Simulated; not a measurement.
**Calculated quadrupolar parameters for NaYF4**

The cell is a computed structure from the Materials Project (it need not be an observed phase).

Space group P-6 (No. 174); a = 5.9646, c = 6.9758 Å, γ = 120.00°.

```
site  Wyckoff  site symmetry       x       y       z
 Na1       2g            3..  0.0000  0.0000  0.7850
 Na3       1c           -6..  0.3333  0.6667  0.0000
  Y4       2i            3..  0.6667  0.3333  0.2461
  Y6       1d           -6..  0.3333  0.6667  0.5000
  F7       3k            m..  0.9112  0.3017  0.5000
  F8       3j            m..  0.8942  0.2754  0.0000
 F11       6l              1  0.0753  0.6766  0.2627
```

One atom of each set is listed.

The numbers come from a DFT calculation (r2SCAN, plane waves and PAW, scalar-relativistic, 500 eV cutoff, Γ-centred 4×4×3 k-points, Fermi–Dirac smearing 0.02 eV).

C_Q = eQV_zz/h, which is 24.18 MHz for Q = 1 b and V_zz = 10²¹ V/m²; η = (V_xx − V_yy)/V_zz. ν_Q = 3|C_Q|/[2I(2I − 1)].

²³Na: I = 3/2, Q = 104.0 mb. Q values from Pyykkö, Mol. Phys. 116, 1328 (2018).

Q: Give the quadrupolar parameters of the distinct sites.

A: 

```json
{"site": "Na1", "atoms": "2", "first shell": "6 F at 2.21–2.53 Å; also 3 F at 2.90 Å", "C_Q (MHz)": "4.25", "η": "0.00", "ν_Q (MHz)": "2.13"}
{"site": "Na3", "atoms": "1", "first shell": "9 F at 2.41–2.49 Å", "C_Q (MHz)": "-0.899", "η": "0.00", "ν_Q (MHz)": "0.449"}
```

An axis of threefold or higher order runs through Na1 and Na3, so V_zz lies along it and η is zero.

Y, F have no stable isotope with a ground-state quadrupole moment in the table, so these sites are left out.

Timing: the run behind this (18 atoms in its input) took 40 s of wall time on one thread of Intel Xeon Platinum 8488C (Sapphire Rapids). The command was `dft run input.yaml --threads 1 --pin off --max-ram 2560MiB --backend cpu --events-out ev --progress --plain --runs-dir out`. The host was shared with other jobs. The program was a development build.
